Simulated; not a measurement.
Crystal: VO2.

```xyz
12
Lattice="5.4365 0.0000 0.0000 0.0000 4.5050 0.0000 -2.0368 0.0000 5.0376" Properties=species:S:1:pos:R:3 pbc="T T T"
V     0.8552    0.0190    1.2351
V     3.5629    2.2715    1.2837
V     2.5445    4.4860    3.8025
V    -0.1632    2.2335    3.7540
O     1.9734    1.3453    0.5085
O     2.4447    3.5978    2.0103
O     1.4263    3.1596    4.5291
O     0.9550    0.9072    3.0274
O    -1.2905    3.5964    4.5386
O     3.6718    1.3439    3.0178
O     4.6902    0.9086    0.4990
O    -0.2721    3.1611    2.0198
```

The cell is a database's computed one.

| Quantity | Value |
| --- | --- |
| Program | unnamed code |
| Task | relaxation of cell and atoms |
| Functional | PBE |
| Dispersion | D4 |
| Potentials or basis | built-in PAW |
| Cutoff | 420 eV (not typed: the program's choice for these potentials) |
| k mesh | 5 × 6 × 5 |
| Occupations | fermi-dirac, width 0.05 eV |
| Spin | collinear spin, ferromagnetic start |
| Starting moments | [2.0, 2.0, 2.0, 2.0, 0.0, 0.0, 0.0, 0.0, 0.0, 0.0, 0.0, 0.0] μB |

At the start: volume 10.28 Å³/atom.

Problem. How do energy, volume and symmetry change on relaxing?

Solution. It ends after 12 steps and the volume is 9.77 Å³/atom (-5.0 %); space group P4_2/mnm (No. 136, to 0.05 Å); moment 3.99 μB per cell.

The path:
| step | energy change (eV) | largest force (eV/Å) | volume (Å³) |
| --- | --- | --- | --- |
| 1 | 0.0000 | 0.2967 | 123.38 |
| 2 | -0.5458 | 0.5271 | 119.47 |
| 3 | -0.6877 | 0.1768 | 115.83 |
| 4 | -0.7015 | 0.0915 | 117.07 |
| 5 | -0.7022 | 0.0229 | 117.28 |
| 6 | -0.7024 | 0.0193 | 117.31 |
| 7 | -0.7045 | 0.0077 | 117.27 |
| 8 | -0.7046 | 0.0047 | 117.28 |
| 9 | -0.7046 | 0.0010 | 117.27 |
| 10 | -0.6916 | 0.0010 | 117.27 |
| 11 | -0.6924 | 0.0007 | 117.18 |
| 12 | -0.6920 | 0.0007 | 117.18 |

Final structure:
```
V O
1.0
     5.35548    0.00000   -0.20336
     0.00000    4.55285    0.00000
    -2.19489    0.00000    4.88921
V O
4 8
Direct
  0.25000 0.00000 0.24997
  0.75000 0.50000 0.25003
  0.75000 0.00000 0.75003
  0.25000 0.50000 0.74997
  0.39974 0.29939 0.10027
  0.60026 0.79939 0.39973
  0.60026 0.70061 0.89973
  0.39974 0.20061 0.60027
  0.10026 0.79938 0.89973
  0.89974 0.29938 0.60027
  0.89974 0.20062 0.10027
  0.10026 0.70062 0.39973
```

Caveat: the plane-wave basis is chosen anew once the cell has moved, so the energies of steps on either side of that aren't comparable; the pressure holds a Pulay correction of +0.9 GPa for the finite cutoff.

The PBE+D4 cell relaxation behind this (12 atoms in its input) took 5.7 min of wall time on 4 threads of Intel Xeon at 2.5 GHz (Skylake/Cascade Lake), with a peak memory of 1 GiB. Launch command: `dft run input.yaml --threads 4 --pin off --max-ram 11264MiB --backend cpu --events-out ev --progress --plain --runs-dir out`. The host was shared, so the time is rough. The program was a development build.
